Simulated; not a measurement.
## BeSe: where the heat goes in a short trajectory

Computed with DFT PBEsol, scalar-relativistic, plane waves, PAW. Settings: plane waves to 420 eV, k-mesh 2×2×2 (shifted by 0.5, 0.5, 0.5 steps), Fermi–Dirac smearing 0.16 eV. The mesh is coarse. No spin polarisation.

16 atoms start on the lattice sites below (V = 276.3 Å³, 1.06 times the source cell's; static pressure -1.79 GPa, largest force component 0.02 eV/Å) with velocities drawn for 1800 K; Nosé–Hoover thermostat aiming at the same temperature, at which the real crystal may have melted, fixed cell, 51 steps of 1.5 fs.

```yaml
crystal:
  lattice:
    - [-5.16944, -5.16944, 0.00000]
    - [-5.16944, 0.00000, -5.16944]
    - [0.00000, -5.16944, -5.16944]
  atoms:
    - { symbol: Be, position: [0.50000, 0.50000, 0.50000] }
    - { symbol: Be, position: [0.00000, 0.50000, 0.50000] }
    - { symbol: Be, position: [0.50000, 0.00000, 0.50000] }
    - { symbol: Be, position: [0.00000, 0.00000, 0.50000] }
    - { symbol: Be, position: [0.50000, 0.50000, 0.00000] }
    - { symbol: Be, position: [0.00000, 0.50000, 0.00000] }
    - { symbol: Be, position: [0.50000, 0.00000, 0.00000] }
    - { symbol: Be, position: [0.00000, 0.00000, 0.00000] }
    - { symbol: Se, position: [0.12500, 0.12500, 0.12500] }
    - { symbol: Se, position: [0.62500, 0.12500, 0.12500] }
    - { symbol: Se, position: [0.12500, 0.62500, 0.12500] }
    - { symbol: Se, position: [0.62500, 0.62500, 0.12500] }
    - { symbol: Se, position: [0.12500, 0.12500, 0.62500] }
    - { symbol: Se, position: [0.62500, 0.12500, 0.62500] }
    - { symbol: Se, position: [0.12500, 0.62500, 0.62500] }
    - { symbol: Se, position: [0.62500, 0.62500, 0.62500] }
```

```csv
t (fs),T (K),kinetic energy (meV/atom),potential energy over the first frame (meV/atom),P with the kinetic part (GPa)
0.0,1800,218.1,0.0,-0.35
4.5,1613,195.5,22.7,-0.01
9.0,1176,142.5,76.1,0.77
13.5,770,93.3,125.7,1.47
18.0,626,75.9,143.5,1.66
22.5,735,89.0,130.7,1.31
27.0,928,112.4,108.1,0.69
31.5,1064,128.9,93.0,0.08
36.0,1091,132.2,91.5,-0.33
40.5,1016,123.1,102.5,-0.46
45.0,853,103.4,124.1,-0.30
49.5,631,76.5,152.9,0.07
54.0,436,52.8,178.0,0.42
58.5,376,45.5,186.6,0.49
63.0,490,59.3,174.1,0.22
67.5,729,88.3,147.4,-0.23
72.0,986,119.5,119.6,-0.58
76.5,1150,139.4,104.0,-0.61
```

T counts 3N − 3 degrees of freedom. Means over every step of the second half, not only the rows shown: T = 724 K, kinetic energy 87.8 meV/atom, potential energy 144.8 meV/atom, P = -0.09 GPa.

Problem. Does the potential energy follow equipartition for harmonic vibrations?

Solution. In a harmonic crystal each vibration holds as much potential as kinetic energy on average, here 87.8 meV/atom. The run has 144.8, a ratio of 1.65. All modes start in phase at zero potential energy, and slow ones that pass their first turning point in this window can alone give an excess; anharmonic motion or disorder setting in would add to it. So short a run gives a rough mean. T is still well under the temperature that the thermostat aims for.

Problem. Split the rise of pressure into the kinetic part and the rest. Can a thermal Grüneisen parameter be estimated?

Solution. The program counts the kinetic part as N k_B T/V = 0.58 GPa. The pressure lies 1.70 GPa over the static one in all, so the forces add 1.12 GPa. The potential energy lies far over its harmonic share. So short a run, begun with all modes in phase, can do that alone, and strong anharmonicity or disorder would add to it; no γ is drawn.

Cost: 1 run of about 6.3 core-minutes (earlier runs that led there not counted), on Arm Neoverse V2 (shared hosts).